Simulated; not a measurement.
The cell is COD entry 1539836, as deposited and not checked against the literature; nothing was relaxed.

Input and log of a run on MgRh: DFT, PBE, PAW with the program's default frozen-core files, scalar-relativistic.

```yaml
crystal:
  lattice:
    - [3.0992, 0.0, 0.0]
    - [0.0, 3.0992, 0.0]
    - [0.0, 0.0, 3.0992]
  atoms:
    - { symbol: Mg, position: [0.0, 0.0, 0.0] }
    - { symbol: Rh, position: [0.5, 0.5, 0.5] }
kpoints:
  mp_grid: { grid: [13, 13, 13] }
  band_path:
    path:
      - [0.0, 0.0, 0.0]
      - [0.0, 0.5, 0.0]
      - [0.5, 0.5, 0.0]
      - [0.0, 0.0, 0.0]
      - [0.5, 0.5, 0.5]
      - [0.0, 0.5, 0.0]
      - [0.5, 0.5, 0.5]
      - [0.5, 0.5, 0.0]
    npoints: 8
scf:
  occupations: { method: fermi_dirac, width: 0.05 }
hamiltonian:
  xc: pbe
  pseudopotentials: { kind: paw }
output:
  forces: true
  stress: true
  eigenvalues: true
  efg: { contact_densities: true }
  populations: true
  bader: true
  dos: { projected: true, de: 0.2, e_range: [-14, 8] }
```

What the program printed:

```
Rh: output.efg is read without spin–orbit coupling, which moves field gradients at and beside such atoms by some per cent and up to a factor of two; PAW files take it under magnetization.noncollinear and magnetization.spin_orbit
Engine: dft
Pseudopotentials: kind: paw
Pseudopotential: Mg, paw, valence charge 10, recommended cutoff 420 eV (normal)
Pseudopotential: Rh, paw, valence charge 17, recommended cutoff 420 eV (normal)
Functional definition: PBE
  parameter kappa = 0.804
  parameter beta = 0.06672455060314922
  exchange = pbe_x(kappa = kappa, mu = beta*pi^2/3)
  correlation = pbe_c(beta = beta)
Crystal: 2 atoms, lattice volume = 29.768 Å³
Basis set: ecut = 420 eV, 587 PW (Γ), exchange–correlation on 48×48×48 points (8 copies of the dense FFT grid, shifted against one another)
Bands: 18, of which v1, the nominal top of the filled ones, is band 14 counted from 1 (13 counted from 0)
Symmetry: 48 space group operations
Space group: Pm-3m (ITA 221), of the structure as read, at distance tolerance 3.1e-5 Å
k-points: 84 of 2197
Non-local potential: Mg, projectors of the file, l = 0: 3, l = 1: 2, l = 2: 1
Non-local potential: Rh, projectors of the file, l = 0: 3, l = 1: 2, l = 2: 2, l = 3: 1
PAW form: soft (Blöchl's): semilocal exchange-correlation on the pseudo side does not see the compensation charge
PAW one-centre angular grid: Mg, 110 points (default); XC on 64 Gauss nodes
PAW one-centre angular grid: Rh, 590 points (default); XC on 64 Gauss nodes
Initial density: superposition of atomic densities (neutral atoms: chi_scale 0, normalization atom), corrected by the library's trained network
Initial wavefunctions: pseudopotential atomic-orbital guess
Functional: x = pbe(κ = 0.804, μ = 0.2195149727645171), c = pbe(β = 0.06672455060314922)
SCF iter   1: F=—  HF=-8327.563637 eV  |F-HF|=—  |Δ(HF+E_count)|=         —  Δρ=3.61e-3  dr2=5.39e-3  ethr=1.77e-3  ⟨swp⟩=5.2  Hψ=6682  notcnv=0
preconditioner: auto → none  [metal: Δε(μ)=0.053 eV  Ē_g=8.965 eV  σ=0.050 eV  W_gap=0.26  n_scr=6 (ndim 8)  ℏωp=22.6 eV  f_vac=0.000  D(μ)=1.17/eV (n_scr^D=6)  sad-step TF]
SCF iter   2: F=—  HF=-8327.564669 eV  |F-HF|=—  |Δ(HF+E_count)|=   1.03e-3  Δρ=2.49e-3  dr2=2.79e-3  ethr=2.00e-5  ⟨swp⟩=2.0  Hψ=2557  notcnv=0
SCF iter   3: F=—  HF=-8327.564202 eV  |F-HF|=—  |Δ(HF+E_count)|=   4.67e-4  Δρ=7.05e-4  dr2=2.68e-4  ethr=1.03e-5  ⟨swp⟩=1.1  Hψ=1519  notcnv=0
SCF iter   4: F=—  HF=-8327.564153 eV  |F-HF|=—  |Δ(HF+E_count)|=   4.89e-5  Δρ=1.85e-4  dr2=1.25e-5  ethr=9.92e-7  ⟨swp⟩=2.0  Hψ=1880  notcnv=0
SCF iter   5: F=—  HF=-8327.564153 eV  |F-HF|=—  |Δ(HF+E_count)|=   2.87e-7  Δρ=4.13e-5  dr2=8.23e-7  ethr=4.64e-8  ⟨swp⟩=1.8  Hψ=1761  notcnv=0
SCF iter   6: F=-8327.564153 eV  HF=-8327.564153 eV  |F-HF|=8.56e-9  |Δ(HF+E_count)|=   1.75e-7  Δρ=5.70e-6  dr2=1.04e-8  ethr=3.70e-10  ⟨swp⟩=5.4  Hψ=6026  notcnv=0
SCF 1 converged in 6 iterations: F = -8327.564153 eV  dr2 = 1.04e-8
  greatest PAW one-centre occupation: 1.000 electrons in one spin orbital (limit 2), on the Mg atom at site 0 (counted from 0), in its partial waves of l = 0
NSCF: frozen V_eff on 57 k-points
SCF converged after 6 iterations
Free energy (F): -8327.564153 eV
Harris-Foulkes:  -8327.564153 eV  (|F-HF|=8.56e-9)
Internal energy: -8327.554050 eV  (E = F + TS)
E sigma→0 (E₀):  -8327.559101 eV
Entropy (-TS):   -0.010103 eV (-5.051 meV/atom)
Fermi energy:    13.917546 eV
--- Per-component energies (eV) ---
  E_band       = -464.057886
  E_kinetic    = 653.490581
  E_local      = -3255.545982  (includes V_loc(G=0)·N_el)
  E_nonlocal   = 452.749976
  E_hartree    = 1151.232514
  E_xc         = -251.965601
  E_vxc        = -317.338176  (∫ρ·V_xc dr)
  E_paw        = -3880.046730  (= ΣΔE_a)
  E_vpaw       = -299.884608  (= ΣTr[D̂ρ^β])
  E_aug_tail   = 0.000881  (compensation charges beyond the density's cutoff)
  E_ewald      = -3197.469689
  E_smearing   = -0.010103  (= −TS)
  E_closure    = -0.000000  (closes the sum)
  Σ components = -8327.564153   (vs F -8327.564153, Δ=0.00e0)
--- Forces (eV/Å), atoms counted from 1 ---
  atom   1  Mg    -0.00000000    -0.00000000     0.00000000
  atom   2  Rh     0.00000000     0.00000000    -0.00000000
  max |Σ_I F_I| component: 4.37e-29 eV/Å
--- Stress (GPa, compression-positive) ---
        2.727213       0.000000       0.000000
        0.000000       2.727213       0.000000
        0.000000       0.000000       2.727213
  P = ⅓ Tr σ = 2.7272 GPa (27.272 kbar)
--- PAW observables at the nuclei: V_zz in 10²¹ V/m², potentials from the cell's mean, atoms counted from 1 ---
  atom   1  Mg V_zz =    -0.000000   η = 0.0000   by run symmetry: forbidden
            electrostatic potential = -1110.147863 V   contact ρ = 7800.660428 e/Å³
  atom   2  Rh V_zz =    +0.000000   η = 0.0000   by run symmetry: forbidden
            electrostatic potential = -7021.236902 V   contact ρ = 789868.235399 e/Å³
--- Band table (eV; the first three rows and the last of 84) ---
  k-point 0: bands = ["-63.3302", "-60.0958", "-31.2238", "-31.2238", "-31.2238", "-26.8399", "-26.8399", "-26.8399", "6.9405", "11.0359", "11.0359", "13.7223", "13.7223", "13.7223", "22.2545", "22.2545", "22.2545", "25.3660"]
  k-point 1: bands = ["-63.3299", "-60.0957", "-31.2289", "-31.2232", "-31.2232", "-26.8416", "-26.8400", "-26.8400", "7.0457", "11.0621", "11.0846", "13.6517", "13.6517", "13.7302", "21.4783", "22.4091", "22.4091", "25.2272"]
  k-point 2: bands = ["-63.3289", "-60.0956", "-31.2432", "-31.2217", "-31.2217", "-26.8464", "-26.8402", "-26.8402", "7.3544", "11.1360", "11.2174", "13.4647", "13.4647", "13.7521", "20.0337", "22.8443", "22.8443", "24.8524"]
  k-point 83: bands = ["-63.3129", "-60.0916", "-31.2943", "-31.2940", "-31.2940", "-26.8644", "-26.8644", "-26.8641", "10.8104", "10.8603", "10.8603", "14.5613", "14.5613", "18.0035", "18.6158", "18.6158", "21.4195", "23.1426"]
--- Löwdin populations: 2 sites ---
  site symbol       q [e]
     0     Mg      8.9274
     1     Rh     17.7835
  spilling = 0.010707 (of n_electrons = 27.000000)
--- Bader charges: 2 sites ---
  site symbol  charge [e]  shift [e]
     0     Mg      1.5357     0.0002
     1     Rh     -1.5357     0.0002
  estimated error of the sums over rays = 1.1e-4 e
```

Spin polarisation is left out, and whether a magnetic state lies lower isn't shown here.

A run of the calculation behind this (2 atoms in its input) took 9.1 s (wall time) on one thread (processor not recorded). The program was a development build.
